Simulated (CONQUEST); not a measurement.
**Si under changes of volume**

One of the cells (20.165 Å³/atom); the others are scaled copies at fixed shape and fractional positions:

```
Si
1.0
     3.84928    0.00000    0.00000
     0.00000    3.84928    0.00000
     0.00000    0.00000    5.44370
Si
4
Direct
  0.00000 0.00000 0.50000
  0.50000 0.50000 0.00000
  0.00000 0.50000 0.25000
  0.50000 0.00000 0.75000
```

* Program: CONQUEST 1.3
* Functional: PBE
* Potentials or basis: PseudoDojo NC PBE, DZ, multi-site functions of range 8 bohr, grid of 36 × 36 × 60 points
* k mesh: 5 × 5 × 3
* Occupations: fermi-dirac, width 0.05 eV
* Spin: no spin polarisation

| volume (Å³/atom) | energy over the lowest point (meV/atom) | pressure (GPa) | gap on the mesh (eV) |
| --- | --- | --- | --- |
| 18.955 | 99.84 | 12.7 | 0.95 |
| 19.358 | ? | ? | ? |
| 19.761 | 41.79 | 7.6 | 1.01 |
| 20.165 | 23.18 | 5.2 | 1.04 |
| 20.568 | 10.54 | 3.1 | 1.06 |
| 20.971 | 3.09 | 1.3 | 1.09 |
| 21.375 | 0.00 | 0.0 | 1.11 |

Problem. What does the run at 19.358 Å³/atom give?

Solution. Energy over the lowest point 67.21 meV/atom; pressure 10.0 GPa; gap on the mesh 0.98 eV.

Worked out: A Birch-Murnaghan fit of order 3 (a polynomial in V^(-2/3)) to the other rows has its minimum at 21.48 Å³/atom, just outside them, with B0 = V·E''(V) = 80 GPa and B' = 6.2. It gives 66.98 meV/atom at 19.358 Å³/atom, against the run's 67.21, and -dE/dV = 11.5 GPa, against 10.0. A straight line through the other rows of the gap, of slope 1.34 eV per unit of ln V, gives 0.98 eV, against the run's 0.98.

Energies are extrapolated to zero smearing.

Caveats: the atomic basis is small; multi-site functions contract the basis, which raises the energy a little and makes forces and stress less exact; an odd mesh through Γ misses points on the zone boundary, where band edges often lie; the basis of atomic orbitals isn't converged, which shifts pressures, moduli and gaps; the run breaks the cell's symmetry a little.

Cost: 7 timed runs behind this (PBE equation of state) took 13 to 14 s of wall time each (median 14 s), on one thread of Intel Xeon Platinum 8488C (Sapphire Rapids). Launch command: `Conquest`. The hosts were shared with other jobs, which can slow a run.
